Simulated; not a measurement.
Input and command of a calculation (plane waves; scalar-relativistic PAW potentials unless the input names others):

```yaml
crystal:
  lattice:
    - [5.205089413, 0.0, 0.0]
    - [-2.6025447065, 4.5077396606, 0.0]
    - [0.0, 0.0, 3.135874386]
  atoms:
    - { symbol: Ta, position: [0.0, 0.0, 0.0] }
    - { symbol: Ta, position: [0.3333333333, 0.6666666667, 0.5] }
    - { symbol: Ta, position: [0.6666666667, 0.3333333333, 0.5] }
    - { symbol: "N", position: [0.5, 0.0, 0.0] }
    - { symbol: "N", position: [0.5, 0.5, 0.0] }
    - { symbol: "N", position: [0.0, 0.5, 0.0] }
basis:
  ecutwfc: 420
kpoints:
  mp_grid: { grid: [1, 1, 1] }
hamiltonian:
  xc: pbesol
scf:
  occupations: { method: gaussian, width: 0.15 }
  max_iter: 75
output:
  forces: true
  eigenvalues: true
  stress: true
```

```bash
dft run input.yaml --threads 2 --pin off --max-ram 5120MiB --backend cpu --events-out ev --progress --plain --runs-dir out
```

Abridged log:
```
Basis set: ecut = 420 eV, 1421 PW (Γ), exchange–correlation on 72×72×48 points (8 copies of the dense FFT grid, shifted against one another)
Bands: 33, of which v1, the nominal top of the filled ones, is band 27 counted from 1 (26 counted from 0)
Symmetry: 24 space group operations
k-points: 1
SCF iter   1: F=—  HF=-30552.514597 eV  |F-HF|=—  |Δ(HF+E_count)|=         —  Δρ=6.72e-2  dr2=4.26e0  ethr=1.77e-3  ⟨swp⟩=4.0  Hψ=133  notcnv=0
SCF iter   2: F=—  HF=-30551.683331 eV  |F-HF|=—  |Δ(HF+E_count)|=   8.31e-1  Δρ=3.60e-2  dr2=9.29e-1  ethr=1.77e-3  ⟨swp⟩=2.0  Hψ=60  notcnv=0  defer=1
SCF iter   3: F=—  HF=-30551.555729 eV  |F-HF|=—  |Δ(HF+E_count)|=   1.28e-1  Δρ=5.25e-2  dr2=2.24e0  ethr=1.72e-3  ⟨swp⟩=2.0  Hψ=47  notcnv=0  defer=1  recentre
SCF iter   4: F=—  HF=-30551.724776 eV  |F-HF|=—  |Δ(HF+E_count)|=   1.69e-1  Δρ=3.68e-2  dr2=1.44e0  ethr=1.72e-3  ⟨swp⟩=2.0  Hψ=58  notcnv=0  defer=1
SCF iter   5: F=—  HF=-30551.546888 eV  |F-HF|=—  |Δ(HF+E_count)|=   1.78e-1  Δρ=2.72e-2  dr2=7.16e-1  ethr=1.72e-3  ⟨swp⟩=2.0  Hψ=33  notcnv=0  defer=1
SCF iter   6: F=—  HF=-30551.441220 eV  |F-HF|=—  |Δ(HF+E_count)|=   1.06e-1  Δρ=1.62e-2  dr2=2.66e-1  ethr=1.33e-3  ⟨swp⟩=1.0  Hψ=41  notcnv=0  defer=1
SCF iter   7: F=—  HF=-30551.445238 eV  |F-HF|=—  |Δ(HF+E_count)|=   4.02e-3  Δρ=2.57e-2  dr2=7.61e-1  ethr=4.92e-4  ⟨swp⟩=2.0  Hψ=44  notcnv=0  defer=1  recentre
SCF iter   8: F=—  HF=-30551.419413 eV  |F-HF|=—  |Δ(HF+E_count)|=   2.58e-2  Δρ=9.84e-3  dr2=8.16e-2  ethr=4.92e-4  ⟨swp⟩=1.0  Hψ=41  notcnv=0
SCF iter   9: F=—  HF=-30551.414812 eV  |F-HF|=—  |Δ(HF+E_count)|=   4.60e-3  Δρ=1.49e-3  dr2=8.11e-4  ethr=1.51e-4  ⟨swp⟩=1.0  Hψ=32  notcnv=0  defer=1
SCF iter  10: F=—  HF=-30551.414760 eV  |F-HF|=—  |Δ(HF+E_count)|=   5.21e-5  Δρ=1.10e-3  dr2=9.72e-4  ethr=1.50e-6  ⟨swp⟩=2.0  Hψ=33  notcnv=0  defer=1
SCF iter  11: F=—  HF=-30551.414714 eV  |F-HF|=—  |Δ(HF+E_count)|=   4.58e-5  Δρ=4.15e-4  dr2=1.30e-4  ethr=1.50e-6  ⟨swp⟩=1.0  Hψ=32  notcnv=0  defer=1
SCF iter  12: F=—  HF=-30551.414703 eV  |F-HF|=—  |Δ(HF+E_count)|=   1.09e-5  Δρ=4.44e-5  dr2=7.99e-7  ethr=2.40e-7  ⟨swp⟩=1.0  Hψ=32  notcnv=0  defer=1
SCF iter  13: F=—  HF=-30551.414706 eV  |F-HF|=—  |Δ(HF+E_count)|=   2.63e-6  Δρ=1.42e-5  dr2=1.52e-7  ethr=1.48e-9  ⟨swp⟩=2.0  Hψ=35  notcnv=0  defer=1
SCF iter  14: F=-30551.414706 eV  HF=-30551.414706 eV  |F-HF|=8.66e-10  |Δ(HF+E_count)|=   1.16e-8  Δρ=2.15e-6  dr2=1.44e-9  ethr=1.85e-10  ⟨swp⟩=9.0  Hψ=114  notcnv=0
SCF 1 converged in 14 iterations: F = -30551.414706 eV  dr2 = 1.44e-9
SCF converged after 14 iterations
Free energy (F): -30551.414706 eV
Harris-Foulkes:  -30551.414706 eV  (|F-HF|=8.66e-10)
Internal energy: -30551.178973 eV  (E = F + TS)
E sigma→0 (E₀):  -30551.296840 eV
Entropy (-TS):   -0.235733 eV (-39.289 meV/atom)
Fermi energy:    16.642756 eV
--- Forces (eV/Å), atoms counted from 1 ---
  atom   1  Ta     0.00000000     0.00000000     0.00000000
  atom   2  Ta     0.00000000     0.00000000     0.00000000
  atom   3  Ta     0.00000000     0.00000000     0.00000000
  atom   4  N      0.00000000     0.00000000     0.00000000
  atom   5  N      0.00000000     0.00000000     0.00000000
  atom   6  N      0.00000000     0.00000000     0.00000000
--- Stress (GPa, compression-positive) ---
       13.725928       0.000000       0.000000
        0.000000      13.725928       0.000000
        0.000000       0.000000     -49.448936
  P = ⅓ Tr σ = -7.3324 GPa (-73.324 kbar)
```

Q: Find the fault.

A: The fault is one k-point for a small cell (kpoints.mp_grid.grid: [12, 12, 16] → [1, 1, 1], the first being the value of the sound run). Setting it back cures it. The run converged all the same, with an energy at zero smearing 1.3 eV/atom above the reference's, pressure -7.33 GPa, largest force 0.000 eV/Å, no gap on the mesh, so convergence alone doesn't show that an input is right. A reference run from the same start on usual settings converged with pressure -24.94 GPa, largest force 0.000 eV/Å, no gap on the mesh.

The run took 1.6 s on 2 threads of Intel(R) Xeon(R) Processor @ 2.50GHz (Skylake/Cascade Lake) (shared host), peak memory 0.31 GiB.